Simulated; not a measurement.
WC: B on a C site

All numbers below come from an electronic-structure code, DFT PBE, scalar-relativistic, plane waves, PAW. (420 eV cutoff, 5×5×5 k-mesh, Gaussian smearing of 0.10 eV, no spin polarisation)

Host crystal, relaxed:

```
W C
1.0
     2.92173    0.00000    0.00000
    -1.46087    2.53030    0.00000
     0.00000    0.00000    2.84713
W C
1 1
Cartesian
  0.0000 0.0000 0.0000
  1.4609 0.8434 1.4236
```

Supercell of 32 atoms, rows in host cell vectors: 1 -1 2; 1 -1 -2; 1 3 0. Atoms relax at the host's cell, keeping the symmetry that the supercell leaves at the site. The cell is small, so energies carry finite-size errors of tenths of an eV. The host is a metal.

Spin–orbit coupling is left out, which can shift energies with elements as heavy as these.

Defect: B on a C site, charge 0.

Command:

```bash
dft run input.yaml --threads 4 --pin off --max-ram 10240MiB --backend cpu --events-out ev --progress --plain --runs-dir out
```

The input:

```yaml
crystal:
  lattice:
    - [4.3826022393, -2.5302965827, 5.6942504921]
    - [4.3826022393, -2.5302965827, -5.6942504921]
    - [-1.460867413, 7.5908897479, 0.0]
  atoms:
    - { symbol: W, position: [0.875, 0.875, 0.25] }
    - { symbol: W, position: [0.125, 0.625, 0.25] }
    - { symbol: W, position: [0.375, 0.375, 0.25] }
    - { symbol: W, position: [0.625, 0.125, 0.25] }
    - { symbol: W, position: [0.0, 0.5, 0.5] }
    - { symbol: W, position: [0.25, 0.25, 0.5] }
    - { symbol: W, position: [0.5, 0.0, 0.5] }
    - { symbol: W, position: [0.875, 0.375, 0.75] }
    - { symbol: W, position: [0.125, 0.125, 0.75] }
    - { symbol: W, position: [0.375, 0.875, 0.75] }
    - { symbol: W, position: [0.0, 1.0, 0.0] }
    - { symbol: W, position: [0.75, 0.75, 0.5] }
    - { symbol: W, position: [0.625, 0.625, 0.75] }
    - { symbol: W, position: [0.25, 0.75, 0.0] }
    - { symbol: W, position: [0.5, 0.5, 0.0] }
    - { symbol: W, position: [0.75, 0.25, 0.0] }
    - { symbol: B, position: [0.3333333333, 0.0833333333, 0.25] }
    - { symbol: C, position: [0.5833333333, 0.8333333333, 0.25] }
    - { symbol: C, position: [0.8333333333, 0.5833333333, 0.25] }
    - { symbol: C, position: [0.0833333333, 0.3333333333, 0.25] }
    - { symbol: C, position: [0.4583333333, 0.7083333333, 0.5] }
    - { symbol: C, position: [0.7083333333, 0.4583333333, 0.5] }
    - { symbol: C, position: [0.9583333333, 0.2083333333, 0.5] }
    - { symbol: C, position: [0.3333333333, 0.5833333333, 0.75] }
    - { symbol: C, position: [0.5833333333, 0.3333333333, 0.75] }
    - { symbol: C, position: [0.8333333333, 0.0833333333, 0.75] }
    - { symbol: C, position: [0.4583333333, 0.2083333333, 0.0] }
    - { symbol: C, position: [0.2083333333, 0.9583333333, 0.5] }
    - { symbol: C, position: [0.0833333333, 0.8333333333, 0.75] }
    - { symbol: C, position: [0.7083333333, 0.9583333333, 0.0] }
    - { symbol: C, position: [0.9583333333, 0.7083333333, 0.0] }
    - { symbol: C, position: [0.2083333333, 0.4583333333, 0.0] }
basis:
  ecutwfc: 420
  xc_grid: 2
kpoints:
  mp_grid: { grid: [5, 5, 5], shift: [0.0, 0.0, 0.0] }
hamiltonian:
  xc: pbe
scf:
  occupations: { method: gaussian, width: 0.1 }
output:
  forces: true
  stress: false
  eigenvalues: true
  write_density: true
  write_potential: true
  elf: true
  volumetric_format: npy
relax:
  adjacent_minimum: "off"
  f_tol: 0.025
  max_steps: 45
```

From the output:

```
Warning: RAYON_NUM_THREADS=4 ignored (pool sized by the plan → 4); use --threads N
Crystal: 32 atoms, lattice volume = 336.774 Å³
Basis set: ecut = 420 eV, 6553 PW (Γ), exchange–correlation on 108×108×108 points (8 copies of the dense FFT grid, shifted against one another)
Bands: 176, of which v1, the nominal top of the filled ones, is band 144 counted from 1 (143 counted from 0)
Symmetry: 4 space group operations
Space group: Fmm2 (ITA 42), of the structure as read, at distance tolerance 7.0e-5 Å
k-points: 27 of 125 (time reversal used)
relax step   1: F+E_penalty+E_count = -170081.28729529 eV  Δ(F+E_penalty+E_count) = +0.000e0 eV  max|allowed force component| = 4.484e-1 eV/Å  Δτ_max = 0.0000 Å
relax step   2: F+E_penalty+E_count = -170081.29733340 eV  Δ(F+E_penalty+E_count) = -1.004e-2 eV  max|allowed force component| = 3.288e-1 eV/Å  Δτ_max = 0.0262 Å
relax step   3: F+E_penalty+E_count = -170081.31496564 eV  Δ(F+E_penalty+E_count) = -1.763e-2 eV  max|allowed force component| = 3.342e-2 eV/Å  Δτ_max = 0.0122 Å
relax step   4: F+E_penalty+E_count = -170081.31515009 eV  Δ(F+E_penalty+E_count) = -1.845e-4 eV  max|allowed force component| = 7.001e-3 eV/Å  Δτ_max = 0.0012 Å
SCF converged after 4 iterations
Free energy (F): -170081.315150 eV
E sigma→0 (E₀):  -170081.300386 eV
Fermi energy:    20.103394 eV
```

The relaxation gained 0.03 eV in 4 steps. The run took 5.7 min on 4 threads of Intel(R) Xeon(R) Processor @ 2.50GHz (Skylake/Cascade Lake) (shared host), peak memory 2.2 GiB.